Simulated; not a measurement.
# CaWO4 (C2/c): compression over a wide range

An exercise on one series of results from a longer session: the logs are not shown, and one member is left open.

Method: DFT PBEsol, scalar-relativistic, plane waves, PAW.

## The structure to begin with

It takes space group C2/c (No. 15, monoclinic). Conventional cell: a = 7.383 Å, b = 11.252 Å, c = 5.221 Å, α = 90.00°, β = 134.94°, γ = 90.00°. Around Ca (site symmetry 2) lie 8 O at 2.42 to 2.45 Å. W (site symmetry 2) has 4 O at 1.79 Å as nearest neighbours. O (site symmetry 1) has 1 W at 1.79 Å and 2 Ca at 2.42 to 2.45 Å as nearest neighbours.

Cell or atoms stand a little off a more symmetric structure (I4_1/a at a tolerance of 0.3 Å), so results at this geometry aren't those of that ideal crystal.

As a file:

```xyz
12
Lattice="3.6914 -5.6262 -0.0465 3.6914 5.6262 -0.0465 -3.6415 0.0000 3.7417" Properties=species:S:1:pos:R:3 pbc="T T T"
Ca    0.9602   -1.4069    2.7598
Ca    2.7810    1.4069    0.8890
W     0.9602    4.2219    2.7598
W     2.7810   -4.2219    0.8890
O     4.2430   -3.2412    0.5523
O     1.3191   -3.2412    1.2256
O    -0.5017    3.2412    3.0965
O     2.4222    3.2412    2.4231
O     1.2468   -0.4267    0.5294
O     4.3152   -0.4267    1.2485
O     2.4945    0.4267    3.1193
O    -0.5740    0.4267    2.4003
```

An earlier run at PBEsol left this cell at 12.793 Å³/atom and -0.01 GPa (6×6×6 mesh).

Set-up of the first run:

Contents of input.yaml:

```yaml
crystal:
  lattice:
    - [3.641520312, -5.5501363509, -0.0458419341]
    - [3.641520312, 5.5501363509, -0.0458419341]
    - [-3.5923328151, 0.0, 3.6911275039]
  atoms:
    - { symbol: Ca, position: [0.6250313542, 0.3749686458, 0.75] }
    - { symbol: Ca, position: [0.3749686458, 0.6250313542, 0.25] }
    - { symbol: W, position: [0.1247994588, 0.8752005412, 0.75] }
    - { symbol: W, position: [0.8752005412, 0.1247994588, 0.25] }
    - { symbol: O, position: [0.9435888537, 0.3675014177, 0.1638823173] }
    - { symbol: O, position: [0.6324985823, 0.0564111463, 0.3361176827] }
    - { symbol: O, position: [0.0564111463, 0.6324985823, 0.8361176827] }
    - { symbol: O, position: [0.3675014177, 0.9435888537, 0.6638823173] }
    - { symbol: O, position: [0.2795490802, 0.2037067618, 0.1474906083] }
    - { symbol: O, position: [0.7962932382, 0.7204509198, 0.3525093917] }
    - { symbol: O, position: [0.7204509198, 0.7962932382, 0.8525093917] }
    - { symbol: O, position: [0.2037067618, 0.2795490802, 0.6474906083] }
basis:
  ecutwfc: 420
  ecutrho_ratio: 4
kpoints:
  mp_grid: { grid: [6, 6, 6] }
hamiltonian:
  xc: pbesol
scf:
  occupations: { method: gaussian, width: 0.05 }
output:
  forces: true
  stress: true
  eigenvalues: true
relax:
  f_tol: 0.01
  max_steps: 40
  cell: { stress_tol: 0.1, fix: [volume] }
```

Run with:

```bash
dft run input.yaml --threads 4 --pin off --max-ram 10240MiB --backend cpu --events-out ev --progress --plain --runs-dir out
```

Among the steps run: Volume × 0.96; Volume × 1.04; Volume × 0.92; Volume × 0.88; Volume × 0.84; Volume × 0.8.

One table of the session follows, with a row left open; its other results are not shown here.

It belongs to the step «The curve». 

| volume (Å³/atom) | energy above the lowest (meV/atom) | pressure (GPa) | gap on the mesh (eV) |
| --- | --- | --- | --- |
| 10.234 | 196.7 | 30.4 | 3.80 |
| 10.746 | ? | ? | ? |
| 11.258 | 59.2 | 14.0 | 4.00 |
| 11.769 | 24.2 | 8.2 | 4.05 |
| 12.281 | 5.6 | 3.6 | 4.07 |
| 12.793 | 0.0 | 0.0 | 4.09 |
| 13.305 | 4.8 | -2.9 | 4.12 |

**Question.** Estimate the row for volume (Å³/atom) = 10.746.

Worked estimate for «energy above the lowest (meV/atom)». A straight line through the neighbours (10.234, 196.7) and (11.258, 59.2) gives 196.7 + (59.2 − 196.7) × (10.746 − 10.234) / (11.258 − 10.234) = 127.9; a parabola fitted to 3 rows on both sides gives 116.7.

As computed: energy above the lowest (meV/atom): 114.9; pressure (GPa): 21.2; gap on the mesh (eV): 3.93. In «energy above the lowest (meV/atom)» the line misses by +13.0 and the parabola by +1.8.

Limits of these values: Other structures may be lower in enthalpy at these pressures.

Wall time of the runs with 12 atoms in the input, where recorded: PBEsol fixed-volume relaxation (6 runs), 64 s to 1.7 min each; PBEsol cell relaxation, 4.1 min. They ran on 4 threads of Arm Neoverse N1. The times give a sense of scale, and aren't a controlled comparison. The hosts were shared, and the program was a development build.
